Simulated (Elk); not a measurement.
Runs of Elk 11.2.3 (patched build) on BiTe. It takes space group R-3m (No. 166, trigonal). Conventional cell: a = 4.845 Å, b = 4.845 Å, c = 9.952 Å, α = 90.00°, β = 90.00°, γ = 120.00°. Bi (site symmetry -3m) is surrounded by 6 Te at 3.25 Å. Around Te (site symmetry -3m) lie 6 Bi at 3.25 Å. The cell comes from a database or a generator and needn't be the stable form of this composition.

```tsv
task	level	potentials or basis	cell	tasks	gmaxvr	nxlo	lorbcnd	tshift	rgkmax	gap on the mesh (eV)	V0 of scaled cells (Å³/atom)	B0 (GPa)	largest force (eV/Å)
single point	PBE	APW+lo converged	atoms moved at random, drawn with an rms of 0.05 Å	[0]	20	2	yes	-	10	none	-	-	0.10
single point	PBE	APW+lo	as given	[0]	14	-	-	-	8	none	-	-	-
single point	PBEsol	APW+lo converged	atoms moved at random, drawn with an rms of 0.05 Å	[0]	20	2	yes	-	10	none	-	-	0.09
equation of state	PBE	APW+lo converged	as given	-	20	2	yes	-	10	-	(a)	48	-
single point	PBEsol	APW+lo converged	as given	[0, 33, 43, 53]	20	2	yes	no	10	none	-	-	-
equation of state	PBEsol	APW+lo converged	as given	-	20	2	yes	-	10	-	32.21	55	-
single point	PBE	APW+lo converged	as given	[0, 33, 43, 53]	20	2	yes	no	10	none	-	-	-
```

Alike in all rows: no spin polarisation; k mesh 7 × 7 × 7; smearing fermi-dirac 0.05 eV.

Question: Fill in the values left out.

Answer: (a) 33.86.

Caveats: spin-orbit coupling is left out, which moves the levels of the heavy elements; forces at this basis size can be off by some per cent (some runs); some core charge leaks from the spheres (some runs); the cell was scaled at fixed shape and fractional positions, which overstates the stiffness of a crystal with free parameters, most of all of layers and chains (some runs).

A k mesh can miss the band edges, and the runs leave out spin-orbit coupling on Bi, Te.

A gap of «none» marks a metal or a gap under the smearing width.

Wall times with 2 atoms in the input: PBE single point (4 runs), 29 s to 18 min each; PBEsol single point (3 runs), 1.9 to 21 min each. They ran on 2 threads of Arm Neoverse V2. Launch command: `OMP_NUM_THREADS=2 elk`. This isn't a like-for-like benchmark. The hosts were shared, so the times are rough.
